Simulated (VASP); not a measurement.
# Mo3S4 (R-3) in VASP: single point with LDA

Aim: the single point of Mo3S4 with LDA.

Program: VASP 6.6.1. These are calculated values, not measurements. Logs are shortened: lines on timing, memory, paths and dates and some standing lists are left out, and cuts for length are marked.

## 1. Starting point

The structure is trigonal, space group R-3 (No. 148). The conventional cell has a = 9.177 Å, b = 9.177 Å, c = 10.852 Å, α = 90.00°, β = 90.00°, γ = 120.00°. Mo (site symmetry 1) has 5 S at 2.42 to 2.45 Å and 2 Mo at 2.69 Å as nearest neighbours. S (site symmetry 3) has 3 Mo at 2.43 Å as nearest neighbours. S (site symmetry 1) is surrounded by 4 Mo at 2.42 to 2.45 Å.

## 2. Single point, LDA

Input file INCAR:

```
SYSTEM = Mo3S4
ALGO     = Fast           ! electronic algorithm
EDIFF    = 1E-6           ! SCF threshold, eV
ENCUT    = 520            ! plane-wave cutoff, eV
GGA      = CA             ! functional
ISIF     = 2              ! what is computed and relaxed
ISMEAR   = 1              ! smearing method
LASPH    = .True.         ! aspherical terms in the spheres
LCHARG   = .True.         ! write CHGCAR
LELF     = .True.         ! ELF
LREAL    = .False.        ! projectors in reciprocal space
LVHAR    = .True.       
LWAVE    = .False.        ! write WAVECAR
NBANDS   = 79             ! bands
NELM     = 100            ! most SCF steps
PREC     = Accurate       ! precision mode
SIGMA    = 0.0428         ! smearing width, eV
```

Input file KPOINTS:

```
k-points
0
Gamma
  4 4 4
  0 0 0
```

Input file POSCAR:

```
Mo3S4
1.0
    4.5882766100      2.6490415000      3.6174272000
   -4.5882766100      2.6490415000      3.6174272000
    0.0000000000     -5.2980830000      3.6174272000
Mo S
6 8
Direct
    0.2129000000      0.4055000000      0.5504000000
    0.5504000000      0.2129000000      0.4055000000
    0.4055000000      0.5504000000      0.2129000000
    0.7871000000      0.5945000000      0.4496000000
    0.4496000000      0.7871000000      0.5945000000
    0.5945000000      0.4496000000      0.7871000000
    0.2171100000      0.2171100000      0.2171100000
    0.7828900000      0.7828900000      0.7828900000
    0.3869000000      0.1318000000      0.7368000000
    0.7368000000      0.3869000000      0.1318000000
    0.1318000000      0.7368000000      0.3869000000
    0.6131000000      0.8682000000      0.2632000000
    0.2632000000      0.6131000000      0.8682000000
    0.8682000000      0.2632000000      0.6131000000
```

Potentials or basis: VASP PAW LDA potentials, release 64 (Mo_sv, S).

Started as:

```sh
$ cat potpaw_LDA.64/Mo_sv/POTCAR potpaw_LDA.64/S/POTCAR > POTCAR
$ mpirun -np 1 vasp_std > vasp.out
```

OUTCAR:

```text
SYSTEM = Mo3S4
   EDIFF = 1E-6
   ENCUT = 520
   GGA = CA
   ISIF = 2
   ISMEAR = 1
   LASPH = .True.
   LREAL = .False.
   NELM = 100
   PREC = Accurate

 ion  position               nearest neighbor table
   1  0.213  0.406  0.550-  14 2.42  13 2.42   9 2.43   7 2.43  11 2.45   3 2.69   2 2.69   5 2.86
                             6 2.86   4 3.08
   2  0.550  0.213  0.406-  12 2.42  14 2.42  10 2.43   7 2.43   9 2.45   3 2.69   1 2.69   4 2.86
                             6 2.86   5 3.08
   3  0.406  0.550  0.213-  13 2.42  12 2.42  11 2.43   7 2.43  10 2.45   1 2.69   2 2.69   5 2.86
                             4 2.86   6 3.08
   4  0.787  0.594  0.450-  11 2.42  10 2.42  12 2.43   8 2.43  14 2.45   6 2.69   5 2.69   2 2.86
                             3 2.86   1 3.08
   5  0.450  0.787  0.594-   9 2.42  11 2.42  13 2.43   8 2.43  12 2.45   6 2.69   4 2.69   1 2.86
                             3 2.86   2 3.08
   6  0.594  0.450  0.787-  10 2.42   9 2.42  14 2.43   8 2.43  13 2.45   4 2.69   5 2.69   2 2.86
                             1 2.86   3 3.08
   7  0.217  0.217  0.217-   3 2.43   1 2.43   2 2.43
   8  0.783  0.783  0.783-   6 2.43   4 2.43   5 2.43
   9  0.387  0.132  0.737-   5 2.42   6 2.42   1 2.43   2 2.45
  10  0.737  0.387  0.132-   6 2.42   4 2.42   2 2.43   3 2.45
  11  0.132  0.737  0.387-   4 2.42   5 2.42   3 2.43   1 2.45
  12  0.613  0.868  0.263-   2 2.42   3 2.42   4 2.43   5 2.45
  13  0.263  0.613  0.868-   3 2.42   1 2.42   5 2.43   6 2.45
  14  0.868  0.263  0.613-   1 2.42   2 2.42   6 2.43   4 2.45

  LATTYP: Found a trigonal (rhomboedric) cell.
 ALAT       =     6.4152523740
 COS(alpha) =    -0.0230604127

  Lattice vectors:

 A1 = (   4.5882766100,   2.6490415000,   3.6174272000)
 A2 = (  -4.5882766100,   2.6490415000,   3.6174272000)
 A3 = (   0.0000000000,  -5.2980830000,   3.6174272000)

Analysis of symmetry for initial positions (statically):
=====================================================================
 Subroutine PRICEL returns:
 Original cell was already a primitive cell.

 Routine SETGRP: Setting up the symmetry group for a
 trigonal (rhombohedral) supercell.

 Subroutine GETGRP returns: Found  6 space group operations
 (whereof  6 operations were pure point group operations)
 out of a pool of 12 trial point group operations.

The static configuration has the point symmetry S_6 .

Analysis of symmetry for dynamics (positions and initial velocities):
=====================================================================
 Subroutine PRICEL returns:
 Original cell was already a primitive cell.

 Routine SETGRP: Setting up the symmetry group for a
 trigonal (rhombohedral) supercell.

 Subroutine GETGRP returns: Found  6 space group operations
 (whereof  6 operations were pure point group operations)
 out of a pool of 12 trial point group operations.

The dynamic configuration has the point symmetry S_6 .

 Subroutine INISYM returns: Found  6 space group operations
 (whereof  6 operations are pure point group operations),
 and found     1 'primitive' translations

----------------------------------------------------------------------------------------

                                     Primitive cell

  volume of cell :     263.8089

  direct lattice vectors                    reciprocal lattice vectors
     4.588276610  2.649041500  3.617427200     0.108973378  0.062915838  0.092146522
    -4.588276610  2.649041500  3.617427200    -0.108973378  0.062915838  0.092146522
     0.000000000 -5.298083000  3.617427200     0.000000000 -0.125831677  0.092146522

  length of vectors
     6.415253905  6.415253905  6.415252374     0.155963397  0.155963397  0.155963432

  position of ions in fractional coordinates (direct lattice)
     0.212900000  0.405500000  0.550400000
     0.550400000  0.212900000  0.405500000
     0.405500000  0.550400000  0.212900000
     0.787100000  0.594500000  0.449600000
     0.449600000  0.787100000  0.594500000
     0.594500000  0.449600000  0.787100000
     0.217110000  0.217110000  0.217110000
     0.782890000  0.782890000  0.782890000
     0.386900000  0.131800000  0.736800000
     0.736800000  0.386900000  0.131800000
[... 39 lines left out ...]

  Shift w.r.t. Gamma in fractional coordinates (k-lattice)
     0.000000000  0.000000000  0.000000000

 Subroutine IBZKPT returns following result:
 ===========================================

 Found     14 irreducible k-points:

 Following reciprocal coordinates:
            Coordinates               Weight
  0.000000  0.000000  0.000000      1.000000
  0.250000  0.000000 -0.000000      6.000000
  0.500000  0.000000 -0.000000      3.000000
  0.250000  0.250000  0.000000      6.000000
  0.500000  0.250000 -0.000000      6.000000
  0.500000  0.000000 -0.250000      6.000000
 -0.250000  0.250000  0.000000      6.000000
  0.500000  0.500000  0.000000      3.000000
  0.250000  0.250000  0.250000      2.000000
  0.500000  0.250000  0.250000      6.000000
 -0.250000  0.250000  0.250000      6.000000
  0.500000  0.500000  0.250000      6.000000
 -0.250000  0.500000  0.250000      6.000000
  0.500000  0.500000  0.500000      1.000000
   k-points           NKPTS =     14   k-points in BZ     NKDIM =     14   number of bands    NBANDS=     79
   number of dos      NEDOS =    301   number of ions     NIONS =     14
   total plane-waves  NPLWV = 110592
   dimension x,y,z NGX =    48 NGY =   48 NGZ =   48
   dimension x,y,z NGXF=    96 NGYF=   96 NGZF=   96
   ions per type =               6   8
   NGX,Y,Z   is equivalent  to a cutoff of  12.44, 12.44, 12.44 a.u.
   NGXF,Y,Z  is equivalent  to a cutoff of  24.88, 24.88, 24.88 a.u.
 SYSTEM =  Mo3S4
   PREC   = accura    normal or accurate (medium, high low for compatibility)
   ISTART =      0    job   : 0-new  1-cont  2-samecut
   ICHARG =      2    charge: 1-file 2-atom 10-const
   ISPIN  =      1    spin polarized calculation?
   LNONCOLLINEAR =      F non collinear calculations
   LSORBIT =      F    spin-orbit coupling
   LASPH  =      T    aspherical Exc in radial PAW
   ENCUT  =  520.0 eV  38.22 Ry    6.18 a.u.  11.93 11.93 11.93*2*pi/ulx,y,z
   NELM   =    100;   NELMIN=  2; NELMDL= -5     # of ELM steps
   EDIFF  = 0.1E-05   stopping-criterion for ELM
   LREAL  =      F    real-space projection
   EDIFFG = 0.1E-04   stopping-criterion for IOM
   NSW    =      0    number of steps for IOM
   IBRION =     -1    ionic relax: 0-MD 1-quasi-New 2-CG
   NFREE  =      0    steps in history (QN), initial steepest desc. (CG)
   ISIF   =      2    stress and relaxation
   ISYM   =      2    0-nonsym 1-usesym 2-fastsym
   POTIM  = 0.5000    time-step for ionic-motion
   TEBEG  =    0.0;   TEEND  =   0.0 temperature during run
   PSTRESS=    0.0 pullay stress
   NELECT =     132.0000    total number of electrons
   NUPDOWN=      -1.0000    fix difference up-down
   EMIN   =  10.00;   EMAX   =-10.00  energy-range for DOS
   EFERMI =   0.00;   METHOD = LEGACY
   ISMEAR =     1;   SIGMA  =   0.04  broadening in eV -4-tet -1-fermi 0-gaus
   EFERMI_NEDOS =   21; number of points for ismear=-14 and -15
   IALGO  =     68    algorithm
   IMIX   =      4    mixing-type and parameters
     AMIX     =   0.40;   BMIX     =  1.00
     AMIX_MAG =   1.60;   BMIX_MAG =  1.00
  volume/ion in A,a.u.               =      18.84       127.16
  Fermi-wavevector in a.u.,A,eV,Ry     =   1.299680  2.456039 22.982517  1.689167
  Thomas-Fermi vector in A             =   2.430928
   LORBIT       =      0    0 simple, 1 ext, 2 COOP (PROOUT), +10 PAW based schemes
   GGA     = CA    functional components
   LHFCALC =     F    Hartree Fock is set to
   AEXX    =    0.0000 exact exchange contribution
   IVDW    =     0    specifies the selected vdW correction
   LEPSILON=     F    determine dielectric tensor
   LRPA    =     F    only Hartree local field effects (RPA)
 non-spin polarized calculation
 RMM-DIIS sequential band-by-band and
 Methfessel and Paxton  Order N= 1 SIGMA  =   0.04
  energy-cutoff  :      520.00
  volume of cell :      263.81
 maximum number of plane-waves:      7130
   NGX = 23   NGY = 23   NGZ = 23

 number of electron     132.0000009 magnetization

 Free energy of the ion-electron system (eV)
  ---------------------------------------------------
  ext. energy  EPLUGINS =         0.00000000
  ---------------------------------------------------
  free energy    TOTEN  =      -121.14231198 eV

  energy without entropy =     -121.14256142  energy(sigma->0) =     -121.14239512

 E-fermi :   6.7954     XC(G=0): -10.9097

 val. band max:        6.7766515599   @ k =  -0.2500   0.2500   0.0000
 cond. band min:       6.8104311779   @ k =   0.5000   0.2500   0.2500
 fundamental gap:      0.0337796180
 Fermi energy:         6.7953850150

 k-point     1 :       0.0000    0.0000    0.0000
  band No.  band energies     occupation
      1     -53.8272      2.00000
      2     -53.7390      2.00000
      3     -53.6894      2.00000
      4     -53.6894      2.00000
      5     -53.6677      2.00000
      6     -53.6677      2.00000
[... 1123 lines left out ...]
     77       9.5733      0.00000
     78       9.8317      0.00000
 [bands above 78 left out]

------------------------ aborting loop because EDIFF is reached ----------------------------------------

  FORCE on cell =-STRESS in cart. coord.  units (eV):
  Direction    XX          YY          ZZ          XY          YZ          ZX
  --------------------------------------------------------------------------------------
  -------------------------------------------------------------------------------------
  Total       -7.3701616     -7.3701547     -8.3313998     -0.0000002     -0.0000000      0.0000000
  in kB      -44.7608359    -44.7607941    -50.5986759     -0.0000011     -0.0000000      0.0000000
  external PRESSURE =     -46.7067686 kB  Pullay stress =       0.0000000 kB

 VOLUME and BASIS-vectors are now :
 -----------------------------------------------------------------------------
  energy-cutoff  :      520.00
  volume of cell :      263.81
      direct lattice vectors                 reciprocal lattice vectors
     4.588276610  2.649041500  3.617427200     0.108973378  0.062915838  0.092146522
    -4.588276610  2.649041500  3.617427200    -0.108973378  0.062915838  0.092146522
     0.000000000 -5.298083000  3.617427200     0.000000000 -0.125831677  0.092146522

 POSITION                                       TOTAL-FORCE (eV/Angst)
 -----------------------------------------------------------------------------------
     -0.88370     -1.27790      4.22805        -0.112305     -0.015428     -0.111437
      1.54854     -0.12636      4.22805         0.069514     -0.089545     -0.111437
     -0.66484      1.40426      4.22805         0.042791      0.104973     -0.111437
      0.88370      1.27790      6.62423         0.112305      0.015428      0.111437
     -1.54854      0.12636      6.62423        -0.069514      0.089545      0.111437
      0.66484     -1.40426      6.62423        -0.042791     -0.104973      0.111437
      0.00000      0.00000      2.35614         0.000000     -0.000000      0.684770
      0.00000      0.00000      8.49614         0.000000     -0.000000     -0.684770
      1.17047     -2.52957      4.54168         0.036309      0.406635      0.017113
      1.60544      2.27844      4.54168        -0.370311     -0.171873      0.017113
     -2.77591      0.25113      4.54168         0.334001     -0.234762      0.017113
     -1.17047      2.52957      6.31060        -0.036309     -0.406635     -0.017113
     -1.60544     -2.27844      6.31060         0.370311      0.171873     -0.017113
      2.77591     -0.25113      6.31060        -0.334001      0.234762     -0.017113
 -----------------------------------------------------------------------------------
    total drift:                                0.000000      0.000000     -0.000000

  FREE ENERGIE OF THE ION-ELECTRON SYSTEM (eV)
  ---------------------------------------------------
  free  energy   TOTEN  =      -121.1423119756 eV

  energy  without entropy=     -121.1425614193  energy(sigma->0) =     -121.14239512
```

Wall time 5.1 min (1 thread of Intel Xeon Platinum 8488C (Sapphire Rapids), shared host); peak memory 0.36 GiB.

What came out:

- Free energy: -121.1423 eV
- Pressure: -4.7 GPa
- Largest force: 0.685 eV/Å
- Band gap on the k mesh: none (metal or under the smearing width)

Forces in eV/Å, atoms in the order of the input:
```
Mo  -0.112 -0.015 -0.111
Mo   0.070 -0.090 -0.111
Mo   0.043  0.105 -0.111
Mo   0.112  0.015  0.111
Mo  -0.070  0.090  0.111
Mo  -0.043 -0.105  0.111
S    0.000  0.000  0.685
S    0.000  0.000 -0.685
S    0.036  0.407  0.017
S   -0.370 -0.172  0.017
S    0.334 -0.235  0.017
S   -0.036 -0.407 -0.017
S    0.370  0.172 -0.017
S   -0.334  0.235 -0.017
```

Stress tensor (GPa, compression positive):
```
-4.48  0.00  0.00
 0.00 -4.48  0.00
 0.00  0.00 -5.06
```

Levels at points of the mesh, in eV from the Fermi level:
```tsv
k point	band 62	band 63	band 64	band 65	band 66	band 67	band 68	band 69	band 70	band 71
(0.00, 0.00, 0.00)	-0.70	-0.63	-0.12	0.02	0.02	0.84	0.84	1.46	1.54	1.54
(0.50, 0.00, 0.00)	-0.98	-0.59	-0.30	-0.07	-0.02	0.13	0.56	1.43	1.61	1.85
(0.50, 0.50, 0.00)	-1.10	-0.73	-0.56	-0.28	-0.26	0.08	0.56	1.35	1.47	1.85
(0.50, 0.50, 0.50)	-1.00	-0.72	-0.72	-0.56	-0.56	-0.13	-0.13	1.61	1.95	1.95
```
